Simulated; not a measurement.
## YTe under changes of volume

One of the cells (28.094 Å³/atom); the others are scaled copies at fixed shape and fractional positions:

```
Te Y
1.0
     0.00000    3.04000    3.04000
     3.04000    0.00000    3.04000
     3.04000    3.04000    0.00000
Te Y
1 1
Direct
  0.00000 0.00000 0.00000
  0.50000 0.50000 0.50000
```

```yaml
Program: an electronic-structure code
Functional: PBEsol
Potentials_or_basis: all-electron LAPW, scalar-relativistic
Cutoff: 203 eV (chosen from the basis error)
Basis_error_allowed: 0.0005 eV/atom
k_mesh: 8 × 8 × 8
Occupations: fermi-dirac, width 0.05 eV
Spin: no spin polarisation
```

| volume (Å³/atom) | energy over the lowest point (meV/atom) | pressure (GPa) |
| --- | --- | --- |
| 26.409 | 24.85 | 4.9 |
| 26.971 | 10.78 | 3.1 |
| 27.533 | ? | ? |
| 28.094 | 0.00 | 0.1 |
| 28.656 | 2.13 | -1.2 |
| 29.218 | 8.62 | -2.4 |
| 29.780 | 19.01 | -3.5 |

Task: What does the run at 27.533 Å³/atom give?

Result: Energy over the lowest point 2.70 meV/atom; pressure 1.5 GPa.

Worked out: A Birch-Murnaghan fit of order 3 (a polynomial in V^(-2/3)) to the other rows has its minimum at 28.12 Å³/atom with B0 = V·E''(V) = 69 GPa and B' = 4.3. It gives 2.70 meV/atom at 27.533 Å³/atom, against the run's 2.70, and -dE/dV = 1.5 GPa, against 1.5.

Energies are extrapolated to zero smearing.

Time and hardware: 7 timed runs behind this (PBEsol single point; inputs of 2 atoms) needed 6.9 to 9.1 s of wall time each (median 7.5 s), on one thread of AMD EPYC 7R13 (Zen 3). Launch command: `dft run input.yaml --threads 1 --pin off --max-ram 3072MiB --backend cpu --events-out ev --progress --plain --runs-dir out`. The hosts were shared, so the times are rough. The program was a development build.
